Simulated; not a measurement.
**CaF₂: tetragonal deformation path**

Computed with DFT r2SCAN, scalar-relativistic, plane waves, PAW. The runs took a 500 eV cutoff, a Γ-centred 8×8×8 mesh and Gaussian smearing (0.05 eV). No spin polarisation. Energies are free energies at this smearing, counted from the undisturbed cell; pressure is positive in compression.

Reference structure (as given, not relaxed at this level; it stands at -3.3 GPa; this form isn't the usual structure):

```
Ca F
1.0
     3.74957    0.00000    0.00000
     0.00000    3.74957    0.00000
     0.00000    0.00000    3.02289
Ca F
1 2
Direct
  0.00000 0.00000 0.50000
  0.00000 0.50000 0.00000
  0.50000 0.00000 0.00000
```

At fixed volume and fractional coordinates, lengths along (0.000, 0.000, 1.000) are scaled against those across it; ρ is that ratio over its starting value.

```csv
ρ,ΔE (meV/atom),pressure (GPa),gap on the mesh (eV)
0.800,279.5,-1.8,5.05
0.850,145.8,-2.4,5.43
0.920,37.3,-2.9,5.78
0.960,8.5,-3.1,5.85
1.000,0.0,-3.3,5.81
1.050,14.8,-3.6,5.58
1.100,55.1,-3.7,5.22
1.200,202.2,-3.9,4.26
1.300,426.7,-3.8,3.15
```

Time and hardware: 9 of the runs behind this (r2SCAN single point; inputs of 3 atoms) took 5.5 to 8.2 s of wall time each (median 6 s), on one thread of Arm Neoverse V2. The hosts were shared with other jobs. The program was a development build.
